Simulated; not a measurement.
Write the native input for the program that does the following.

- Task: single point
- Functional: PBEsol
- Potentials or basis: built-in PAW
- Cutoff: 420 eV (not typed: the program's choice for these potentials)
- k mesh: 8 × 6 × 5
- Occupations: fermi-dirac, width 0.05 eV
- Spin: collinear spin, ferromagnetic start
- Starting moments: [2.0, 2.0, 2.0, 2.0] μB
- Fixed moment: 8 μB

The system is TiNi.

```
Ni Ti
1.0
     2.88370    0.00000    0.00000
     0.00000    4.10620    0.00000
    -0.64457    0.00000    4.62268
Ni Ti
2 2
Direct
  0.03870 0.75000 0.17480
  0.96130 0.25000 0.82520
  0.58870 0.25000 0.28160
  0.41130 0.75000 0.71840
```

These files were run (other wordings do the same):

input.yaml

```yaml
crystal:
  lattice:
    - [2.8837, 0.0, 0.0]
    - [0.0, 4.1062, 0.0]
    - [-0.6445746915, 0.0, 4.6226773873]
  atoms:
    - { symbol: Ni, position: [0.0387, 0.75, 0.1748], spin: 2.0 }
    - { symbol: Ni, position: [0.9613, 0.25, 0.8252], spin: 2.0 }
    - { symbol: Ti, position: [0.5887, 0.25, 0.2816], spin: 2.0 }
    - { symbol: Ti, position: [0.4113, 0.75, 0.7184], spin: 2.0 }
hamiltonian:
  xc: pbesol
  pseudopotentials: { kind: paw }
magnetization:
  spin_polarized: true
  initial_magnetization: 8.0
  spin_locking: { lock_magnetization: hard }
kpoints:
  mp_grid: { grid: [8, 6, 5] }
scf:
  occupations: { method: fermi_dirac, width: 0.05 }
  lower_state_search: "off"
output:
  forces: true
  stress: true
  eigenvalues: true
```

Potentials or basis: built-in PAW.

Command:

```sh
$ dft run input.yaml --threads 2 --pin off --max-ram 5632MiB --backend cpu --events-out ev --progress --plain --runs-dir out
```

Results of the run:

* Pressure: 16.6 GPa
* Largest force: 1.212 eV/Å
* Net moment: 8.00 μB per cell
* Absolute moment: 8.00 μB per cell
* Site moments: Ni +1.36; Ti +1.57 μB

Caveat: the total moment is fixed, so each spin has its own Fermi level; the PAW data sets come from PBE, with cores solved anew for the run's functional, which leaves a small shift of forces and pressure; forces of over 1 eV/Å show positions far from the minimum, so gaps and moduli don't describe the material at rest; the thresholds are loose for stress.

It took 26 s on 2 threads of Intel(R) Xeon(R) Processor @ 2.50GHz (Skylake/Cascade Lake), with other jobs on the host, peak memory 0.56 GiB.
